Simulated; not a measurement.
# Defects and dopants in AlN

Calculated with a plane-wave PAW code (scalar-relativistic, PAW set soft_2), not measured. The host crystal, relaxed (Kohn–Sham gap 4.03 eV):

```cif
data_structure
_symmetry_space_group_name_H-M 'P 1'
_symmetry_Int_Tables_number 1
_cell_length_a 3.1302
_cell_length_b 3.1302
_cell_length_c 5.0180
_cell_angle_alpha 90.000
_cell_angle_beta 90.000
_cell_angle_gamma 120.000
_cell_volume 42.58
loop_
_atom_site_label
_atom_site_type_symbol
_atom_site_fract_x
_atom_site_fract_y
_atom_site_fract_z
_atom_site_occupancy
Al1 Al 0.66667 0.33333 0.49923 1
Al2 Al 0.33333 0.66667 0.99923 1
N1 N 0.66667 0.33333 0.88077 1
N2 N 0.33333 0.66667 0.38077 1
```

Atoms are relaxed in small periodic supercells at the host's cell. Formation energies are those of the neutral defect, with atoms from and to the elements' standard states and no corrections; they are left out where an element with a U changes, an open 4f shell is known to end too high at times, atoms moved far or the cell holds a carrier in a band. Levels (charge-transition levels between lowest states, in eV over the host's valence band top) are given only between neighbouring charges that were both run, relaxed alike and hold no carrier in the host's bands; gaps are mostly too small at this level of theory, and levels shift with them. Distances are those to the atoms of the nearest element, out to 1.25 times the shortest (mean and range); atoms of other elements can lie among them. They are left out where the atom moved off its site or the cell is too small to hold the shell. Moments under 0.05 μB aren't shown.

```csv
defect,method,host atoms,formation energy (eV),moment on the added atom (μB),"nearest element, host → defect (Å)",levels (eV),notes
N interstitial,PBE,36,7.62,–,6 N: 2.22 (2.00 to 2.44) → 2.31 (2.22 to 2.40),–,c d
Be on an Al site,PBE,36,–,–,4 N: 1.91 → 1.86 (1.79 to 2.06),–,b f
B on an Al site,PBE,64,–,–,4 N: 1.91 → 1.68 (1.66 to 1.69),–,a b
O on an N site,PBE,36,–,–,4 Al: 1.91 → 1.96 (1.93 to 1.96),–,b f
Mg on an Al site,PBE,36,–,–,4 N: 1.91 → 2.04 (2.02 to 2.10),–,b f
Si on an Al site,PBE,36,–,–,4 N: 1.91 → 1.80,–,b f
Sc on an Al site,PBE,36,0.13,–,4 N: 1.91 → 2.05 (2.04 to 2.08),–,b
Ti on an Al site,PBE,36,1.63,0.60,4 N: 1.91 → 2.00 (1.99 to 2.04),(+1/0) 3.12,b e
Zn on an Al site,PBE,36,–,0.07,4 N: 1.91 → 2.02 (2.00 to 2.07),–,b f
```

Notes: a, a small atom held on a large site by symmetry is probably on a saddle, so no energy is given; b, atoms kept the symmetry of the start, so a distorted state could lie lower; c, one start alone; d, one start site alone, and another structure may lie lower; e, the neutral cell has a partly filled level in the gap; f, the neutral cell holds a carrier in a band of the host.

Among the PBE rows of 36 host atoms the formation energy rises in the order Sc on an Al site (0.13), Ti on an Al site (1.63), N interstitial (7.62).

Caveats: small cells.

Run times: 38 of the runs behind this took 0.78 s to 1.7 min of wall time each (median 5.8 s), on 8 threads of various Arm Neoverse and Intel Xeon processors. For example: PBE cell relaxation (6 runs, 4 atoms), 1.4 to 2.3 s each; PBE single point (6 runs, 36 to 64 atoms), 1.4 to 10 s each; PBE phonon run (4 runs), 5.3 to 7.2 s each; PBE relaxation (16 runs, 36 to 64 atoms), 5.6 s to 1.7 min each. Launch command: `dft run input.yaml --threads 8 --pin off --max-ram 16384MiB --backend cpu --events-out ev --progress --plain --runs-dir out`. The times give a sense of scale, and aren't a controlled comparison. The machines were shared with other jobs. The program was a development build.
